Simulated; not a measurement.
# Si: how well frozen cores do

Does the method matter for Si? The same cell, functional and mesh are run with full-potential LAPW, PAW on the default files and datasets made for this crystal.

Computed with an electronic-structure code (DFT PBE, scalar-relativistic, unless a step's input says otherwise).

1 further run of the same task is left out (set aside as unsound or not needed).

**1. The structure to begin with**

Symmetry: Fd-3m, No. 227, cubic system. The conventional cell has a = 5.470 Å, b = 5.470 Å, c = 5.470 Å, α = 90.00°, β = 90.00°, γ = 90.00°. Si (site symmetry -43m) has 4 Si at 2.37 Å as nearest neighbours.

Structure file:

```cif
data_structure
_symmetry_space_group_name_H-M 'Fd-3m:1'
_symmetry_Int_Tables_number 227
_cell_length_a 5.4698
_cell_length_b 5.4698
_cell_length_c 5.4698
_cell_angle_alpha 90.000
_cell_angle_beta 90.000
_cell_angle_gamma 90.000
_cell_volume 163.65
loop_
_atom_site_label
_atom_site_type_symbol
_atom_site_symmetry_multiplicity
_atom_site_Wyckoff_symbol
_atom_site_fract_x
_atom_site_fract_y
_atom_site_fract_z
_atom_site_occupancy
Si1 Si 8 b 0.00000 0.00000 0.50000 1
```

The file gives the conventional cell by its symmetry; the runs use the cell typed in the input.

The structure (diamond type) was typed from a prototype and relaxed by PAW; whether it is the ground state wasn't tested.

Atoms are numbered in the order of the input: Si1, Si2.

**2. Full-potential LAPW**

The input, input.yaml:

```yaml
crystal:
  lattice:
    - [0.0, 2.7349159653, 2.7349159653]
    - [2.7349159653, 0.0, 2.7349159653]
    - [2.7349159653, 2.7349159653, 0.0]
  atoms:
    - { symbol: Si, position: [0.0, 0.0, 0.0] }
    - { symbol: Si, position: [0.25, 0.25, 0.25] }
kpoints:
  mp_grid: { grid: [13, 13, 13] }
  band_path:
    path:
      - [0.0, 0.0, 0.0]
      - [0.5, 0.0, 0.5]
      - [0.625, 0.25, 0.625]
      - [0.375, 0.375, 0.75]
      - [0.0, 0.0, 0.0]
      - [0.5, 0.5, 0.5]
      - [0.5, 0.25, 0.75]
      - [0.5, 0.0, 0.5]
    npoints: 8
scf:
  occupations: { method: fermi_dirac, width: 0.05 }
hamiltonian:
  xc: pbe
  pseudopotentials: { kind: all_electron, lapw: { basis_error: 0.00025 } }
output:
  forces: true
  stress: true
  eigenvalues: true
  populations: true
  dos: { projected: true, de: 0.2, e_range: [-14, 8] }
```

**3. PAW on the default files**

Edit input.yaml of step 2 so:

```diff
@@ -25,3 +25,3 @@
   xc: pbe
-  pseudopotentials: { kind: all_electron, lapw: { basis_error: 0.00025 } }
+  pseudopotentials: { kind: paw }
 output:
@@ -30,3 +30,5 @@
   eigenvalues: true
+  efg: { contact_densities: true }
   populations: true
+  bader: true
   dos: { projected: true, de: 0.2, e_range: [-14, 8] }
```

**4. Datasets made for this crystal**

Edit input.yaml of step 3 so:

```diff
@@ -25,3 +25,3 @@
   xc: pbe
-  pseudopotentials: { kind: paw }
+  pseudopotentials: { kind: all_electron, datasets: crystal }
 output:
@@ -31,4 +31 @@
   efg: { contact_densities: true }
-  populations: true
-  bader: true
-  dos: { projected: true, de: 0.2, e_range: [-14, 8] }
```

(Steps that only read results are left out.)

What does the calculation give? Wanted: pressure; gap; Bader charges.

The runs gave:

| quantity | value |
| --- | --- |
| pressure | LAPW -0.01, PAW 0.02, crystal datasets -0.01 GPa |
| gap (LAPW) | 0.62 eV, indirect from Γ to Γ–X |
| Bader charges (PAW) | Si1 +0.00 e |

In words: The pressure is within half a GPa of zero, so the volume is close to equilibrium at this level. A gap opens: 0.62 eV, indirect from Γ to Γ–X. It is the Kohn-Sham gap of a semilocal functional, which mostly lies below the gap found in experiment. Measured gap of Si: 1.12 eV (indirect; 300 K; “Enhanced near-infrared absorber: two-step fabricated structured black silicon and its device application”, 2018, pmc:6179974). This calculation gives 0.62 eV (-44.8 %). Semilocal functionals fall short of gaps. The calculation has no temperature and no excitons. Si 3p states make 98 % of the projected weight in the top eV of the valence band. The projection holds only the free atom's occupied shells (Si 3s, Si 3p in this range). PAW lies +0.03 GPa from LAPW in pressure and less than 0.01 eV in the gap.

**Sources of the measured values.**

Silicon, diamond-cubic phase (Si-I, Fd-3m): measured properties

Q: What are the lattice dimensions?
A: X-ray diffraction at room temperature on 99.999% pure silicon compressed in helium gives a zero-pressure volume of 20.021 ± 0.001 Å³ per atom from a Vinet fit [2]. A Birch–Murnaghan fit to the same data gives about 0.01 Å³ less [2], so the choice of equation outweighs the quoted error. EXAFS on a reference crystal gives a Si–Si distance of 2.355 ± 0.003 Å [8]. A static calculation omits zero-point expansion, which enlarges the volume by roughly 0.5%; thermal expansion up to room temperature adds much less.

Q: How stiff is the crystal?
A: Phonon imaging of an undoped [100] platelet at ambient conditions gives C₁₁ = 165.7, C₁₂ = 63.9 and C₄₄ = 79.5 GPa, from a fit that leaves out the undetected fast transverse mode [6]. At 7.75 GPa the constants are 196.9, 104 and 80 GPa [6]. The ambient set implies a bulk modulus near 98 GPa, the usual value. The Vinet fit gives 101.5 ± 0.3 GPa with a pressure derivative of 3.43 ± 0.05 [2]; this derivative is unusually low (about 4.2 is usual), and since the two parameters are correlated, they are best used together. For the third-order combination C₁₁₁ + 2C₁₁₂, phonon imaging gives −1860 GPa, beside −1854 and −1729 GPa quoted from earlier experiments [6].

Q: What is the band gap?
A: The indirect optical gap is 1.1230 ± 0.0023 eV at 293 K, measured by transmittance on a non-irradiated, high-resistivity phosphorus-doped crystal [1]. It is the intercept of a straight line fitted to the square root of the absorption coefficient between 1.2 and 1.3 eV [1], so it still contains phonon and exciton energies. Electron–phonon coupling places the gap below that of a static lattice: zero-point motion lowers it by roughly 0.06 eV, and warming to room temperature by roughly another 0.05 eV.

Q: What other spectroscopic values are there?
A: Second-derivative ellipsometry at room temperature places the E₁ and E₂ critical points at 3.4 and 4.3 eV; the silicon wafer lay under a suboxide layer, and the source assigns both features to the wafer [4]. The refractive index, derived from reflectance, is 3.476 ± 0.014 at 1543 nm and 3.441 ± 0.025 at 2140 nm [3]. At 2504 and 3011 nm it is 3.31 and 3.30, each ± 0.16 [3]; this apparent drop lies within the error and should not be read as dispersion. The Raman line of a silicon substrate beneath ReS₂ lies at 520.7 cm⁻¹ at room temperature [5]. In photoemission from clean p-type Si(100), the Si 2p level lies 98.90 ± 0.05 eV below the valence-band edge, which was found by linear extrapolation [7].

Q: Up to what pressure does this phase persist?
A: On compression in helium at room temperature, diffraction peaks of the β-tin and Imma phases appear at 13.1 GPa, alongside those of the diamond phase [2]. This is an onset on loading, and the equilibrium transition pressure may be lower.

Sources

[1] "Influence of radiation damage on the absorption of near-infrared light in silicon" (2019, arXiv:1905.03874)
[2] "Quasi-hydrostatic equation of state of silicon up to 1 megabar at ambient temperature" (2019, doi:10.1038/s41598-019-51931-1)
[3] "Tunable Optical Coherence Tomography in the Infrared Range Using Visible Photons" (2017, arXiv:1710.02343)
[4] "Investigation of physical and electrical properties of a suboxide layer at Si/Si-hexafluoride interface" (2024, doi:10.1038/s41598-024-63377-1)
[5] "Raman vibrational spectra of bulk to monolayer ReS2 with lower symmetry" (2015, arXiv:1502.02835)
[6] "Equation of State, Stability, Anisotropy and Nonlinear Elasticity of Diamond-Cubic (ZB) Silicon by Phonon Imaging at High Pressure" (2010, arXiv:1007.2730)
[7] "Effects of Annealing Ambient on the Characteristics of LaAlO3 Films Grown by Atomic Layer Deposition" (2017, doi:10.1186/s11671-017-1889-z)
[8] "High resolution scanning tunnelling microscopy and extended x-ray-absorption fine structure study of the (533) silicide structure on Cu(001)" (2013, arXiv:1308.2076)

“Enhanced near-infrared absorber: two-step fabricated structured black silicon and its device application”, 2018, pmc:6179974 reports, for a bulk crystal of Si at 300 K: band gap 1.12 eV (indirect).

Cost: 3 timed runs behind this (inputs of 2 atoms) took 3.7 to 22 s of wall time each, on one thread (processor not recorded). The program was a development build.
